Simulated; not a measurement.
The system is CsBr.

```
Cs Br
1.0
     0.00000    3.66104    3.66104
     3.66104    0.00000    3.66104
     3.66104    3.66104    0.00000
Cs Br
1 1
Direct
  0.00000 0.00000 0.00000
  0.50000 0.50000 0.50000
```

The cell comes from a database or a generator and needn't be the stable form of this composition.

```yaml
Program: an electronic-structure code
Task: relaxation of cell and atoms
Functional: PBEsol
Potentials_or_basis: all-electron LAPW, scalar-relativistic
Basis_error_allowed: 0.001 eV/atom
k_mesh: 6 × 6 × 6
Occupations: fermi-dirac, width 0.05 eV
Spin: no spin polarisation
```

At the start: volume 49.07 Å³/atom.

Problem. How do energy, volume and symmetry change on relaxing?

Solution. Over 5 steps the energy falls by 4.7 meV/atom and the volume is 46.57 Å³/atom (-5.1 %); space group Fm-3m (No. 225, to 0.05 Å).

The path:
| step | energy change (eV) | largest force (eV/Å) | volume (Å³) |
| --- | --- | --- | --- |
| 1 | 0.0000 | 0.0000 | 98.14 |
| 2 | -0.0056 | 0.0000 | 96.25 |
| 3 | -0.0094 | 0.0000 | 92.73 |
| 4 | -0.0095 | 0.0000 | 93.14 |
| 5 | -0.0095 | 0.0000 | 93.14 |

Final structure:
```xyz
2
Lattice="0.0000 3.5978 3.5978 3.5978 0.0000 3.5978 3.5978 3.5978 0.0000" Properties=species:S:1:pos:R:3 pbc="T T T"
Cs    0.0000    0.0000    0.0000
Br    3.5978    3.5978    3.5978
```

The PBEsol cell relaxation behind this (2 atoms in its input) took 20 s on one thread of Arm Neoverse N1, with a peak memory of 0.25 GiB. Command: `dft run input.yaml --threads 1 --pin off --max-ram 3072MiB --backend cpu --events-out ev --progress --plain --runs-dir out`. The host was shared with other jobs. The program was a development build.
